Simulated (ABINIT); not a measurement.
**CuO (Tenorite) in ABINIT: convergence with cutoff**

Input of the first run (cutoff 18.5 Ha); the others differ in this setting and in those tied to it:

The input run.abi:

```
# Pseudopotentials
pp_dirpath "./"
pseudos "Cu.upf, O.upf"

# Structure
acell 3*1.0
rprim
     4.4254551250    -3.2338883171     0.0000000000
     4.4254551250     3.2338883171     0.0000000000
    -1.6063190351     0.0000000000     9.5579879301
ntypat 2
znucl 29 8
natom 4
typat 1 1 2 2
xred
     0.5000000000     0.0000000000     0.5000000000
     0.0000000000     0.5000000000     0.0000000000
     0.4184000000     0.5816000000     0.7500000000
     0.5816000000     0.4184000000     0.2500000000
chkprim 0
chksymtnons 0
tolsym 1.0e-6

# Plane-wave basis
ecut 18.5

# k points
kptopt 1
ngkpt 5 5 2
nshiftk 1
shiftk 0.0 0.0 0.0

# Exchange and correlation
ixc 11

# Bands and occupations
nband 30
occopt 7
tsmear 0.1 eV

# SCF cycle
nstep 100
tolvrs 1.0e-10

# Output
iomode 3
prtwf 0
prtden 0
prteig 0
prtebands 0
```

Potentials or basis: PseudoDojo NC SR PBE v0.4.1 standard.

The run is started by

```console
$ abinit run.abi > log 2>&1
```

Hardware: 1 thread of Arm Neoverse V1 (shared host).

Problem. The values tried are 18.5 Ha, 23 Ha, 27.5 Ha, 32 Ha, 39 Ha, 46 Ha, 53 Ha, 62 Ha, 73.5 Ha, loosest first. From which on does the energy stay within 1 meV/atom of the tightest run that finished?

Solution. From 46 Ha on.

```
 cutoff  energy less the tightest run, at zero smearing (meV/atom)  largest force (eV/Å)  SCF cycles  CPU time (s)  peak memory (GiB)
18.5 Ha                                                   46552.53                 0.882          13            24               0.06
  23 Ha                                                   15376.09                 0.484          15            35               0.07
27.5 Ha                                                    3993.85                 0.283          13            40               0.07
  32 Ha                                                     775.07                 0.355          13            50               0.08
  39 Ha                                                      26.23                 0.330          13            68               0.09
  46 Ha                                                       0.58                 0.330          13            89                0.1
  53 Ha                                                       0.33                 0.330          14           110               0.11
  62 Ha                                                       0.16                 0.331          14           150               0.14
73.5 Ha                                                       0.00                 0.330          14           210               0.17
```

Against the tightest run, the largest force stays within 0.005 eV/Å from 39 Ha on. The tightest run that finished is the yardstick and may itself not be fully converged.

Caveat, for the tightest run too: the k mesh is coarse (spacing up to 0.62 Å⁻¹), so the values aren't converged; the run has no spin polarisation.
